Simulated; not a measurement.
# Ti4S3: reference runs

How does Ti4S3 come out in PBE? The cell is run as given.

Program: an electronic-structure code. These are calculated values, not measurements. Logs are shortened: lines on timing, memory, paths and dates and some standing lists are left out, and cuts for length are marked.

## (1) The cell of the first run

The cell holds a slab with vacuum, 7 atoms: a = 3.267 Å, b = 3.267 Å, c = 24.651 Å, α = 90.00°, β = 90.00°, γ = 120.00°.

## (2) Single point, PBE (the (0 0 1) slab of TiS, cut from the database cell, not relaxed)

Input file input.yaml:

```yaml
crystal:
  lattice:
    - [3.2671707815, 0.0, 0.0]
    - [-1.6335853907, 2.8294528953, 0.0]
    - [0.0, 0.0, 24.65118633]
  atoms:
    - { symbol: Ti, position: [0.66666667, 0.33333334, 0.3042449925] }
    - { symbol: S, position: [0.0, 0.0, 0.3694966617] }
    - { symbol: Ti, position: [0.66666667, 0.33333334, 0.4347483308] }
    - { symbol: S, position: [0.0, 0.0, 0.5] }
    - { symbol: Ti, position: [0.66666667, 0.33333334, 0.5652516692] }
    - { symbol: S, position: [0.0, 0.0, 0.6305033383] }
    - { symbol: Ti, position: [0.66666667, 0.33333334, 0.6957550075] }
hamiltonian:
  xc: pbe
  pseudopotentials: { kind: paw }
kpoints:
  mp_grid: { grid: [9, 9, 1] }
scf:
  occupations: { method: fermi_dirac, width: 0.05 }
output:
  forces: true
  eigenvalues: true
efield:
  axis: 3
  dipole_correction: true
  ramp_width: 0.04
```

Potentials or basis: built-in PAW.

Launch:

```sh
$ dft run input.yaml --threads 4 --pin off --max-ram 11264MiB --backend cpu --events-out ev --progress --plain --runs-dir out
```

Standard output:

```text
Warning: RAYON_NUM_THREADS=4 ignored (pool sized by the plan → 4); use --threads N
Engine: dft, aarch64-unknown-linux-gnu
Pseudopotentials: kind: paw
Pseudopotential: Ti, paw, valence charge 12, recommended cutoff 420 eV (normal), Ti.paw
Pseudopotential: S, paw, valence charge 6, recommended cutoff 420 eV (normal), S.paw
Functional definition: PBE
  parameter kappa = 0.804
  parameter beta = 0.06672455060314922
  exchange = pbe_x(kappa = kappa, mu = beta*pi^2/3)
  correlation = pbe_c(beta = beta)
Crystal: 7 atoms, lattice volume = 227.883 Å³
Basis set: ecut = 420 eV, 4547 PW (Γ), exchange–correlation on 48×48×360 points (8 copies of the dense FFT grid, shifted against one another)
Bands: 40, of which v1, the nominal top of the filled ones, is band 33 counted from 1 (32 counted from 0)
Symmetry: 6 space group operations
k-points: 12 of 81 (time reversal used)
Non-local potential: Ti, projectors of the file, l = 0: 3, l = 1: 2, l = 2: 3, l = 3: 1
Non-local potential: S, projectors of the file, l = 0: 2, l = 1: 2, l = 2: 2
PAW form: soft (Blöchl's): semilocal exchange-correlation on the pseudo side does not see the compensation charge
PAW one-centre angular grid: Ti, 590 points (default); XC on 64 Gauss nodes
PAW one-centre angular grid: S, 110 points (default); XC on 64 Gauss nodes
Initial density: superposition of atomic densities (neutral atoms: chi_scale 0, normalization atom), corrected by the library's trained network
Initial wavefunctions: pseudopotential atomic-orbital guess
Functional: x = pbe(κ = 0.804, μ = 0.2195149727645171), c = pbe(β = 0.06672455060314922)
SCF iter   1: F=—  HF=-12711.013908 eV  |F-HF|=—  |Δ(HF+E_count)|=         —  Δρ=6.58e-3  dr2=1.02e0  ethr=1.77e-3  p=-0.000 e·Å  D=-2.83e-14 V/Å  ΔV_dip=0.00 eV  dr2_dipole=5.88e-5  V_vac-E_F(+/−)=4.37/4.37 eV  ⟨swp⟩=7.2  Hψ=2177  notcnv=0
efield: sawtooth ramp at fractional position 0.9800 (placed from the atoms, in the widest stretch of the axis that holds none; the zero of the levels goes with the place), width 0.0400; the density the first Hamiltonian is built on has a dipole p = -0.000 e·Å; the dipole correction subtracts the counter field D = -2.83e-14 V/Å, which shifts the + side's vacuum level by +0.00 eV against the − side's; the planar-averaged density in the ramp window peaks in size at 9.8e-5 e/Å³
preconditioner: auto → LDOS  [metal: Δε(μ)=0.077 eV  Ē_g=6.413 eV  σ=0.050 eV  W_gap=0.35  n_scr=16 (ndim 8)  ℏωp=14.3 eV  f_vac=0.447  D(μ)=13.15/eV (n_scr^D=138)  β→1.0]
SCF iter   2: F=—  HF=-12710.986731 eV  |F-HF|=—  |Δ(HF+E_count)|=   2.72e-2  Δρ=2.86e-3  dr2=3.60e-2  ethr=1.55e-3  p=0.000 e·Å  D=4.22e-5 V/Å  ΔV_dip=-0.00 eV  dr2_dipole=5.53e-5  V_vac-E_F(+/−)=4.30/4.30 eV  ⟨swp⟩=2.0  Hψ=632  notcnv=0
SCF iter   3: F=—  HF=-12710.991284 eV  |F-HF|=—  |Δ(HF+E_count)|=   4.55e-3  Δρ=1.65e-3  dr2=1.09e-2  ethr=5.45e-5  p=0.000 e·Å  D=3.75e-5 V/Å  ΔV_dip=-0.00 eV  dr2_dipole=5.54e-7  V_vac-E_F(+/−)=4.27/4.27 eV  ⟨swp⟩=2.8  Hψ=863  notcnv=0
SCF iter   4: F=—  HF=-12710.989748 eV  |F-HF|=—  |Δ(HF+E_count)|=   1.54e-3  Δρ=5.95e-4  dr2=1.08e-3  ethr=1.66e-5  p=0.000 e·Å  D=3.17e-5 V/Å  ΔV_dip=-0.00 eV  dr2_dipole=4.42e-8  V_vac-E_F(+/−)=4.26/4.26 eV  ⟨swp⟩=2.0  Hψ=747  notcnv=0
SCF iter   5: F=—  HF=-12710.989861 eV  |F-HF|=—  |Δ(HF+E_count)|=   1.13e-4  Δρ=1.62e-4  dr2=6.18e-5  ethr=1.63e-6  p=0.000 e·Å  D=2.26e-5 V/Å  ΔV_dip=-0.00 eV  dr2_dipole=5.18e-8  V_vac-E_F(+/−)=4.25/4.25 eV  ⟨swp⟩=2.4  Hψ=693  notcnv=0
SCF iter   6: F=—  HF=-12710.989792 eV  |F-HF|=—  |Δ(HF+E_count)|=   6.93e-5  Δρ=4.51e-5  dr2=8.61e-6  ethr=9.36e-8  p=0.000 e·Å  D=1.31e-5 V/Å  ΔV_dip=-0.00 eV  dr2_dipole=2.60e-9  V_vac-E_F(+/−)=4.25/4.25 eV  ⟨swp⟩=2.3  Hψ=732  notcnv=0
SCF iter   7: F=—  HF=-12710.989799 eV  |F-HF|=—  |Δ(HF+E_count)|=   6.93e-6  Δρ=2.11e-5  dr2=2.40e-6  ethr=1.30e-8  p=0.000 e·Å  D=6.96e-6 V/Å  ΔV_dip=-0.00 eV  dr2_dipole=9.37e-10  V_vac-E_F(+/−)=4.25/4.25 eV  ⟨swp⟩=2.4  Hψ=781  notcnv=0
SCF iter   8: F=—  HF=-12710.989799 eV  |F-HF|=—  |Δ(HF+E_count)|=   1.44e-7  Δρ=6.08e-6  dr2=4.56e-7  ethr=3.63e-9  p=0.000 e·Å  D=4.44e-6 V/Å  ΔV_dip=-0.00 eV  dr2_dipole=8.52e-10  V_vac-E_F(+/−)=4.25/4.25 eV  ⟨swp⟩=2.0  Hψ=657  notcnv=0
SCF iter   9: F=-12710.989799 eV  HF=-12710.989799 eV  |F-HF|=1.31e-8  |Δ(HF+E_count)|=   1.08e-7  Δρ=3.55e-6  dr2=6.63e-8  ethr=1.52e-10  p=0.000 e·Å  D=1.74e-6 V/Å  ΔV_dip=-0.00 eV  dr2_dipole=2.56e-10  V_vac-E_F(+/−)=4.25/4.25 eV  ⟨swp⟩=8.7  Hψ=2038  notcnv=0
SCF 1 converged in 9 iterations: F = -12710.989799 eV  dr2 = 6.63e-8
SCF converged after 9 iterations
Free energy (F): -12710.989799 eV
Harris-Foulkes:  -12710.989799 eV  (|F-HF|=1.31e-8)
Internal energy: -12710.889520 eV  (E = F + TS)
E sigma→0 (E₀):  -12710.939660 eV
Entropy (-TS):   -0.100279 eV (-14.326 meV/atom)
Fermi energy:    4.231569 eV
Dipole field:    D = 0.000022 V/Å  (p = 0.000028 e·Å, saw-weighted, corrected)
Work function:   Φ+ = 4.2501 eV   Φ− = 4.2507 eV
Levels:          The Fermi level and band energies are counted from a zero that moves with the ramp; work functions are not
--- Per-component energies (eV) ---
  E_band       = -1164.875049
  E_kinetic    = 1415.678270
  E_local      = -51900.222556  (includes V_loc(G=0)·N_el)
  E_nonlocal   = 118.443862
  E_hartree    = 25326.967829
  E_xc         = -683.605785
  E_vxc        = -753.732397  (∫ρ·V_xc dr)
  E_paw        = -5992.052468  (= ΣΔE_a)
  E_vpaw       = -699.034632  (= ΣTr[D̂ρ^β])
  E_aug_tail   = 0.000483  (compensation charges beyond the density's cutoff)
  E_efield     = 0.000000  (sawtooth field / dipole correction)
  E_vefield    = 0.000000  (∫n·V_field dr)
  E_ewald      = 19003.900845
  E_smearing   = -0.100279  (= −TS)
  E_closure    = -0.000000  (closes the sum)
  Σ components = -12710.989799   (vs F -12710.989799, Δ=0.00e0)
--- Forces (eV/Å), atoms counted from 1 ---
  atom   1  Ti    -0.00000000     0.00000000     0.43457848
  atom   2  S      0.00000000     0.00000000    -0.39896854
  atom   3  Ti     0.00000000     0.00000000    -0.15303549
  atom   4  S      0.00000000     0.00000000    -0.00000206
  atom   5  Ti     0.00000000     0.00000000     0.15303514
  atom   6  S     -0.00000000     0.00000000     0.39896433
  atom   7  Ti     0.00000000     0.00000000    -0.43458064
  max |Σ_I F_I| component: 8.79e-6 eV/Å
--- Band table (eV; the first three rows and the last of 12) ---
  k-point 0: bands = ["-53.0641", "-53.0641", "-53.0024", "-52.9952", "-29.5359", "-29.5227", "-29.4286", "-29.3475", "-29.1618", "-29.1618", "-29.1586", "-29.1586", "-29.1534", "-29.1534", "-29.1483", "-29.1483", "-11.3452", "-10.8511", "-10.3407", "-3.2229", "-1.9632", "-0.2155", "1.1709", "1.1709", "1.4167", "1.4167", "1.5773", "1.5773", "2.0388", "3.3384", "3.7892", "4.0017", "4.2587", "4.2587", "4.4347", "4.4347", "4.7272", "4.7272", "4.8574", "5.2378"]
  k-point 1: bands = ["-53.0618", "-53.0618", "-52.9999", "-52.9928", "-29.5313", "-29.5188", "-29.4242", "-29.3439", "-29.1851", "-29.1801", "-29.1744", "-29.1700", "-29.1670", "-29.1636", "-29.1583", "-29.1533", "-11.1942", "-10.7256", "-10.2494", "-3.0535", "-1.8286", "-0.1518", "0.4967", "0.7953", "1.0339", "1.1623", "1.3107", "1.3559", "2.2436", "3.2258", "3.6612", "3.8320", "4.2943", "4.3197", "4.3992", "4.5701", "4.8037", "4.8208", "4.9489", "5.2392"]
  k-point 2: bands = ["-53.0561", "-53.0560", "-52.9936", "-52.9866", "-29.5197", "-29.5089", "-29.4128", "-29.3346", "-29.2446", "-29.2354", "-29.2265", "-29.2234", "-29.1802", "-29.1761", "-29.1707", "-29.1660", "-10.7799", "-10.3829", "-9.9998", "-2.6202", "-1.5154", "-0.8335", "-0.5508", "-0.1405", "0.0387", "0.8741", "1.0437", "1.1308", "2.6516", "3.1611", "3.3742", "3.4797", "4.1531", "4.1607", "4.7978", "4.9114", "5.0892", "5.1114", "5.1219", "5.3744"]
  k-point 11: bands = ["-53.0422", "-53.0422", "-52.9784", "-52.9718", "-29.4921", "-29.4846", "-29.3843", "-29.3130", "-29.3119", "-29.2986", "-29.2863", "-29.2811", "-29.2790", "-29.2777", "-29.2692", "-29.2659", "-9.5204", "-9.3535", "-9.2363", "-2.1014", "-2.0726", "-1.8818", "-1.7176", "-1.6254", "-1.4800", "-0.8473", "-0.8143", "0.0904", "3.9771", "4.0727", "4.1537", "4.1601", "4.2534", "4.2944", "4.3518", "5.3945", "5.4116", "5.5462", "5.8111", "5.8465"]
```

It took 2.8 s on 4 threads of Arm Neoverse V1, shared host; peak memory 0.54 GiB.

What came out:

```
Free energy                     : -12710.9898 eV
Largest force                   : 0.435 eV/Å
Band gap on the k mesh          : none (metal or under the smearing width)
Work function of the upper face : 4.25 eV
Work function of the lower face : 4.25 eV
Dipole across the slab          : 0.000 e·Å
```

Forces in eV/Å, atoms in the order of the input:
```
Ti   0.000  0.000  0.435
S    0.000  0.000 -0.399
Ti   0.000  0.000 -0.153
S    0.000  0.000  0.000
Ti   0.000  0.000  0.153
S    0.000  0.000  0.399
Ti   0.000  0.000 -0.435
```
